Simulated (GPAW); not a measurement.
Crystal: ScS.

```xyz
2
Lattice="0.0000 2.5830 2.5830 2.5830 0.0000 2.5830 2.5830 2.5830 0.0000" Properties=species:S:1:pos:R:3 pbc="T T T"
Sc    2.5830    2.5830    2.5830
S     0.0000    0.0000    0.0000
```

| Property | Result |
| --- | --- |
| Program | GPAW 26.7.0 |
| Task | relaxation of cell and atoms |
| Functional | PBE |
| Potentials or basis | GPAW PAW data sets (gpaw-data 1.2.1) |
| Cutoff | 600 eV |
| Basis | pw |
| k mesh | 9 × 9 × 9 |
| Occupations | fermi-dirac, width 0.05 eV |
| Spin | no spin polarisation |

At the start: pressure 2.8 GPa; volume 17.23 Å³/atom.

Problem. How do energy, volume and symmetry change on relaxing?

Solution. Over 12 steps the energy falls by 4.1 meV/atom and the volume is 17.70 Å³/atom (+2.7 %); space group Fm-3m (No. 225, to 0.05 Å).

The path:
| step | energy change (eV) | largest force (eV/Å) | pressure (GPa) | volume (Å³) |
| --- | --- | --- | --- | --- |
| 1 | 0.0000 | 0.0000 | 2.82 | 34.47 |
| 2 | -0.0025 | 0.0000 | 2.31 | 34.62 |
| 3 | -0.0059 | 0.0000 | 1.41 | 34.91 |
| 4 | -0.0080 | 0.0000 | 0.31 | 35.28 |
| 5 | -0.0075 | 0.0000 | -0.80 | 35.68 |
| 6 | -0.0075 | 0.0000 | -0.76 | 35.67 |
| 7 | -0.0076 | 0.0000 | -0.70 | 35.64 |
| 8 | -0.0078 | 0.0000 | -0.61 | 35.61 |
| 9 | -0.0079 | 0.0000 | -0.49 | 35.57 |
| 10 | -0.0080 | 0.0000 | -0.35 | 35.52 |
| 11 | -0.0081 | 0.0000 | -0.20 | 35.46 |
| 12 | -0.0081 | 0.0000 | -0.04 | 35.40 |

Final structure:
```xyz
2
Lattice="0.0000 2.6062 2.6062 2.6062 0.0000 2.6062 2.6062 2.6062 0.0000" Properties=species:S:1:pos:R:3 pbc="T T T"
Sc    2.6062    2.6062    2.6062
S     0.0000    0.0000    0.0000
```

Caveat: the real-space grid changes only in steps as the cell moves.

Cost: the PBE cell relaxation behind this (2 atoms in its input) took 2.8 min of wall time on one thread of Arm Neoverse V1. The host was shared with other jobs.
